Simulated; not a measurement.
**Ga2O3: competing structures**

Computed with an electronic-structure code, DFT PBE, scalar-relativistic, plane waves, PAW. All cells share a 420 eV cutoff and Γ-centred k meshes spaced at most about 0.3 Å⁻¹ (about 0.25 or finer for metals, 2π included). No spin polarisation.

The zero of energy is the elements' standard structures at the same level (O₂ as a molecule); no fitted shifts are applied.

Temperature and zero-point effects are left out. Only the structures computed here compete, so a lower one can exist. Weakly bound directions are ill-defined at this level, which has no dispersion term (P-3m1, P-6m2, R-3m), and this can change margins and order among such cells. Kohn–Sham gaps at this level usually fall short of measured ones. The zero gap of I4/mmm, Pm-3m may come from the functional, which often closes small gaps.

Invented guesses and database cells were relaxed alike, and ends that match in structure were merged. ΔE counts from the first row. Coordination counts O atoms around Ga (those within 1.25 times the shortest such distance or 1.15 times the sum of covalent radii; a plus sign parts nearer from farther groups; the shortest distance is added where it is long for a bond; a slash parts the counts of unlike sites). The ends were matched against large subsets of the Crystallography Open Database and the Materials Project, so a missing match doesn't prove that a structure is unreported.

```csv
#,reached from,type and space group,atoms,Å³/atom,coordination,ΔE (meV/atom),gap on mesh (eV),in databases,checks
1,a Materials Project cell,C2/m (No. 12),10,11.0,Ga 4/6,0,2.01,"Materials Project, matches COD",-
2,a cell as deposited in COD,"corundum, R-3c (No. 167)",10,10.1,Ga 6,30,2.40,COD,-
3,"ordered vacancies on the anion sites of cadmium iodide, changed on relaxing",Amm2 (No. 38),5,11.8,Ga 5/6,63,2.10,no match,"phonons real on a 2×2×2 q mesh, imaginary between its points (to 10i cm⁻¹, which can come from the interpolation)"
4,ordered vacancies on the cation sites of zinc blende,Imm2 (No. 44),5,15.0,Ga 4,75,1.62,no match,-
5,"a relaxed cell, shaken at random and relaxed again",R3m (No. 160),5,10.6,Ga 3+2/6,79,1.73,no match,-
6,"4-, 6-connected net",Immm (No. 71),5,10.7,Ga 6,124,2.08,no match,-
7,In3Ni2 type (P-3m1),P-3m1 (No. 164),5,11.9,Ga 3+3,151,2.57,no match,-
8,random cell,P-6m2 (No. 187),5,15.3,Ga 1+3,208,0.71,no match,-
9,"4-, 6-connected net",R32 (No. 155),5,10.4,Ga 6,323,0.65,no match,-
10,"ordered vacancies on the cation sites of tungsten carbide, changed on relaxing",P6/mmm (No. 191),5,12.9,Ga 6,410,1.08,no match,-
11,random cell,R-3m (No. 166),5,26.3,Ga 3,550,2.01,no match,-
12,random cell,I4/mmm (No. 139),5,13.2,Ga 2+2,988,0.00,no match,-
13,random cell,Pm-3m (No. 221),5,11.2,Ga 6/12 from 2.7 Å,1076,0.00,no match,-
```

The lowest: Space group C2/m (No. 12), monoclinic, a = 12.454 Å, b = 3.083 Å, c = 5.878 Å, β = 103.7°. Ga on its first site is surrounded by 6 O at 1.97–2.11 Å; around Ga on its second site lie 4 O at 1.86–1.90 Å; around O on its first site lie 3 Ga at 1.86–1.97 Å; O on its second site has 1 Ga at 1.90 Å and 3 Ga at 2.04–2.11 Å; O on its third site has 3 Ga at 1.86–1.97 Å. Its energy over the elements is −1.823 eV/atom. It is a structure that the Crystallography Open Database (COD) lists.

```cif
data_structure
_symmetry_space_group_name_H-M 'C2/m'
_symmetry_Int_Tables_number 12
_cell_length_a 12.4542
_cell_length_b 3.0833
_cell_length_c 5.8776
_cell_angle_alpha 90.000
_cell_angle_beta 103.702
_cell_angle_gamma 90.000
_cell_volume 219.28
loop_
_atom_site_label
_atom_site_type_symbol
_atom_site_symmetry_multiplicity
_atom_site_Wyckoff_symbol
_atom_site_fract_x
_atom_site_fract_y
_atom_site_fract_z
_atom_site_occupancy
Ga1 Ga 4 i 0.34150 0.00000 0.68582 1
Ga2 Ga 4 i 0.41007 0.50000 0.20527 1
O1 O 4 i 0.00398 0.50000 0.74331 1
O2 O 4 i 0.32631 0.50000 0.43567 1
O3 O 4 i 0.16351 0.00000 0.10920 1
```

The second: Space group R-3c (No. 167), trigonal, a = 5.057 Å, c = 13.623 Å. Ga has 3 O at 1.95 Å and 3 O at 2.11 Å; around O lie 2 Ga at 1.95 Å and 2 Ga at 2.11 Å. Counting O atoms around Ga, the first has Ga 4/6 and the second has Ga 6. Shaken at random and relaxed again, row 2 came back. Shaken at random and relaxed again, row 3 came back. Shaken at random and relaxed again, row 4 came back. Shaken at random and relaxed again, row 6 came back. Shaken at random and relaxed again, row 7 falls into row 5, 72 meV/atom lower, so it is a saddle point or a shallow minimum. Cells without such a test can be saddle points.

```cif
data_structure
_symmetry_space_group_name_H-M 'R-3c:H'
_symmetry_Int_Tables_number 167
_cell_length_a 5.0574
_cell_length_b 5.0574
_cell_length_c 13.6231
_cell_angle_alpha 90.000
_cell_angle_beta 90.000
_cell_angle_gamma 120.000
_cell_volume 301.77
loop_
_atom_site_label
_atom_site_type_symbol
_atom_site_symmetry_multiplicity
_atom_site_Wyckoff_symbol
_atom_site_fract_x
_atom_site_fract_y
_atom_site_fract_z
_atom_site_occupancy
Ga1 Ga 12 c 0.66667 0.33333 0.18920 1
O1 O 18 e 0.63651 0.66667 0.41667 1
```

Some structure types and database cells were kept out of the candidates from the start, so a known form may be missing.
